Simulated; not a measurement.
# What is wrong with this input? (Ti2C)

Intended: Ti2C, PBE, plane waves and PAW. The input:

```yaml
crystal:
  lattice:
    - [1.540698181, 0.8895225095, 4.8137698526]
    - [-1.540698181, 0.8895225095, 4.8137698526]
    - [0.0, -1.779045019, 4.8137698526]
  atoms:
    - { symbol: Ti, position: [0.2657487911, 0.1830457556, 0.2884663002] }
    - { symbol: Ti, position: [0.7076403146, 0.8028968997, 0.776128927] }
    - { symbol: C, position: [0.4766498835, 0.4762964477, 0.5439943281] }
basis:
  ecutwfc: 420
kpoints:
  mp_grid: { grid: [6, 6, 6] }
hamiltonian:
  xc: pbe
scf:
  occupations: { method: gaussian, width: 0.1 }
output:
  forces: true
  stress: true
  eigenvalues: true
relax:
  adjacent_minimum: "off"
  f_tol: 0.005
  max_steps: 3
  cell: { stress_tol: 0.05 }
```

Command:

```bash
dft run input.yaml --threads 1 --pin off --max-ram 2560MiB --backend cpu --events-out ev --progress --plain --runs-dir out
```

Output, shortened (HF is the Harris–Foulkes energy, dr2 the density residual in eV):

```text
SCF iter   2: HF=-5251.799767 eV  Δρ=3.60e-3  dr2=9.72e-3
SCF iter   3: HF=-5251.798001 eV  Δρ=8.77e-4  dr2=7.47e-4
SCF iter   4: HF=-5251.797849 eV  Δρ=2.55e-4  dr2=4.65e-5
   ...
SCF 1 converged in 7 iterations: F = -5251.797847 eV  dr2 = 1.14e-8
relax step   1: F+E_penalty+E_count = -5251.79784689 eV  Δ(F+E_penalty+E_count) = +0.000e0 eV  max|allowed force component| = 2.460e0 eV/Å  Δτ_max = 0.0000 Å  P = +9.314 GPa  Ω = 39.583 Å³  (7 SCF iters, dr2 threshold 1.00e-7 eV, accepted)
Crystal: 3 atoms, lattice volume = 38.177 Å³
Basis set: ecut = 420 eV, 743 PW (Γ), FFT grids on a1−a3, a2−a3, a3, exchange–correlation on 48×48×72 points (8 copies of the dense FFT grid, shifted against one another)
Initial density: handed on by an earlier stage of this run
SCF 2 converged in 7 iterations: F = -5252.102555 eV  dr2 = 1.39e-7
relax step   2: F+E_penalty+E_count = -5252.10255529 eV  Δ(F+E_penalty+E_count) = -3.047e-1 eV  max|allowed force component| = 9.978e-1 eV/Å  Δτ_max = 0.1577 Å  P = +6.191 GPa  Ω = 38.177 Å³  energy of the carried Pulay correction = +1.294e-3 eV  (7 SCF iters, dr2 threshold 3.00e-7 eV, accepted)
Crystal: 3 atoms, lattice volume = 39.955 Å³
Basis set: ecut = 420 eV, 771 PW (Γ), FFT grids on a1−a3, a2−a3, a3, exchange–correlation on 48×48×72 points (8 copies of the dense FFT grid, shifted against one another)
SCF iter   8: HF=-5252.202299 eV  Δρ=1.45e-6  dr2=1.01e-9
SCF iter   9: HF=-5252.202299 eV  Δρ=3.88e-7  dr2=8.99e-11
SCF iter  10: F=-5252.202299 eV  HF=-5252.202299 eV  Δρ=1.03e-7  dr2=3.53e-12
SCF 3 converged in 10 iterations: F = -5252.202299 eV  dr2 = 3.53e-12
relax step   3: F+E_penalty+E_count = -5252.20229919 eV  Δ(F+E_penalty+E_count) = -9.974e-2 eV  max|allowed force component| = 3.977e-1 eV/Å  Δτ_max = 0.0476 Å  P = -0.275 GPa  Ω = 39.955 Å³  energy of the carried Pulay correction = -3.347e-4 eV  (10 SCF iters, accepted)
Step failed. What follows is not a result of the run: it is the report of the last solve that finished, which converged after 10 SCF iterations.
Free energy (F): -5252.202299 eV
E sigma→0 (E₀):  -5252.194401 eV
Entropy (-TS):   -0.015797 eV (-5.266 meV/atom)
Fermi energy:    13.163097 eV
--- Forces (eV/Å), atoms counted from 1 ---
  atom   1  Ti    -0.07865884    -0.02341728    -0.19832934
  atom   2  Ti     0.39766309    -0.22939127    -0.15286944
  atom   3  C     -0.31900426     0.25280866     0.35119873
--- Stress (GPa, compression-positive) ---
        0.945816      -2.043105      -2.131515
       -2.043105      -0.859710       1.135436
       -2.131515       1.135436      -1.341489
  P = ⅓ Tr σ = -0.4185 GPa (-4.185 kbar)
```

Problem. What is wrong, and how is it cured?

Solution. The fault is a relaxation cut at too few steps. Forces or stress still stood over their tolerances at the last step allowed. The cure is more steps.

The change to the input:

```diff
 relax:
-  max_steps: 3
+  max_steps: 100
```

With the mended input the run converges and gives a largest force of 0.001 eV/Å, no gap.

Time of the mended run: 67 s on 1 thread of Arm Neoverse V1, with other jobs on the host, peak memory 0.38 GiB.